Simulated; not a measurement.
Debugging a calculation of Ta2Si

Someone meant to compute Ta2Si with r2SCAN, plane waves and PAW and wrote this input.

```yaml
crystal:
  lattice:
    - [-5.835028628, 5.835028628, 4.768992642]
    - [5.835028628, -5.835028628, 4.768992642]
    - [5.835028628, 5.835028628, -4.768992642]
  atoms:
    - { symbol: Ta, position: [0.66359321, 0.83640679, 0.5] }
    - { symbol: Ta, position: [0.83640679, 0.33640679, 0.17281358] }
    - { symbol: Ta, position: [0.33640679, 0.16359321, 0.5] }
    - { symbol: Ta, position: [0.16359321, 0.66359321, 0.82718642] }
    - { symbol: Si, position: [0.25, 0.25, 0.0] }
    - { symbol: Si, position: [0.75, 0.75, 0.0] }
basis:
  ecutwfc: 500
kpoints:
  mp_grid: { grid: [4, 4, 4] }
hamiltonian:
  xc: r2scan
scf:
  occupations: { method: gaussian, width: 0.1 }
  max_iter: 91
output:
  forces: true
  stress: true
  eigenvalues: true
```

Command:

```bash
dft run input.yaml --threads 1 --pin off --max-ram 2560MiB --backend cpu --events-out ev --progress --plain --runs-dir out
```

From the log (HF is the Harris–Foulkes energy, dr2 the density residual in eV):

```text
band count auto-derived: 43, from the close of a first SCF at 36 (N_el = 60.0; filled up to band 30; 36 by the electrons, moments and atoms)
Pseudopotential: Ta, paw, valence charge 13, recommended cutoff 500 eV (meta_gga)
Pseudopotential: Si, paw, valence charge 4, recommended cutoff 500 eV (meta_gga)
Crystal: 6 atoms, lattice volume = 649.490 Å³
Basis set: ecut = 500 eV, 16517 PW (Γ), exchange–correlation on 288×288×288 points (64 copies of the dense FFT grid, shifted against one another)
Bands: 36, of which v1, the nominal top of the filled ones, is band 30 counted from 1 (29 counted from 0)
Symmetry: 16 space group operations
Space group: I4/mcm (ITA 140), of the structure as read, at distance tolerance 8.7e-5 Å
k-points: 13 of 64
PAW frozen core: Ta, regenerated for the run's functional (the file was generated under x = pbe(κ = 0.804, μ = 0.2195), c = pbe(β = 0.0667))
PAW frozen core: Si, regenerated for the run's functional (the file was generated under x = pbe(κ = 0.804, μ = 0.2195), c = pbe(β = 0.0667))
Initial density: superposition of atomic densities, corrected by the library's trained network
SCF iter   1: HF=-41006.889722 eV  Δρ=1.25e-2  dr2=4.80e0  dr2_τ=8.33e-2
SCF iter   2: HF=-41007.081308 eV  Δρ=2.35e-2  dr2=4.90e0  dr2_τ=3.38e-1
SCF iter   3: HF=-41007.023472 eV  Δρ=1.60e-2  dr2=2.22e0  dr2_τ=4.58e-2
SCF iter   4: HF=-41007.273415 eV  Δρ=1.58e-2  dr2=1.56e0  dr2_τ=4.17e-2
   ...
SCF iter  20: HF=-41008.231657 eV  Δρ=1.12e-5  dr2=1.94e-6  dr2_τ=5.15e-8
SCF iter  21: HF=-41008.231657 eV  Δρ=3.48e-6  dr2=1.84e-7  dr2_τ=5.91e-9
SCF iter  22: F=-41008.231657 eV  HF=-41008.231657 eV  Δρ=8.81e-7  dr2=3.81e-9  dr2_τ=5.76e-10
SCF 1, on 36 bands, converged in 22 iterations: F = -41008.231657 eV; the run's SCF on all bands comes behind
The result of the SCF on 36 bands, without a stress, told ahead of the SCF on all bands, whose result is the run's:
SCF converged after 22 iterations
Free energy (F): -41008.231657 eV
E sigma→0 (E₀):  -41008.133765 eV
Entropy (-TS):   -0.195785 eV (-32.631 meV/atom)
Fermi energy:    -0.528787 eV
--- Forces (eV/Å), atoms counted from 1 ---
  atom   1  Ta    -0.14364620     0.14364620    -0.00000000
  atom   2  Ta    -0.14364620    -0.14364620     0.00000000
  atom   3  Ta     0.14364620    -0.14364620    -0.00000000
  atom   4  Ta     0.14364620     0.14364620     0.00000000
  atom   5  Si    -0.00000000     0.00000000     0.00000000
  atom   6  Si     0.00000000     0.00000000     0.00000000
```

Task: The run converged, but its numbers aren't those of the intended crystal and state. Why?

Result: The fault is lattice vectors in bohr read as angstrom. Every length is 1.89 times too long, so the atoms are nearly free. The cure is the vectors in angstrom.

Mended input, as a difference (which also takes the mesh and iteration limit of the reference run):

```diff
 crystal:
   lattice:
-    - [-5.835028628, 5.835028628, 4.768992642]
-    - [5.835028628, -5.835028628, 4.768992642]
-    - [5.835028628, 5.835028628, -4.768992642]
+    - [-3.0877629443, 3.0877629443, 2.5236412193]
+    - [3.0877629443, -3.0877629443, 2.5236412193]
+    - [3.0877629443, 3.0877629443, -2.5236412193]
 kpoints:
-  mp_grid: { grid: [4, 4, 4] }
+  mp_grid: { grid: [10, 10, 10] }
 scf:
-  max_iter: 91
```

With the mended input the run converges and gives no gap, a pressure of -0.46 GPa. The faulty run's energy lay 8.49 eV per atom higher.

Time of the mended run: 44 s on 1 thread of AMD EPYC 7R43 64-Core Processor (Zen 3), on a shared host, peak memory 0.88 GiB.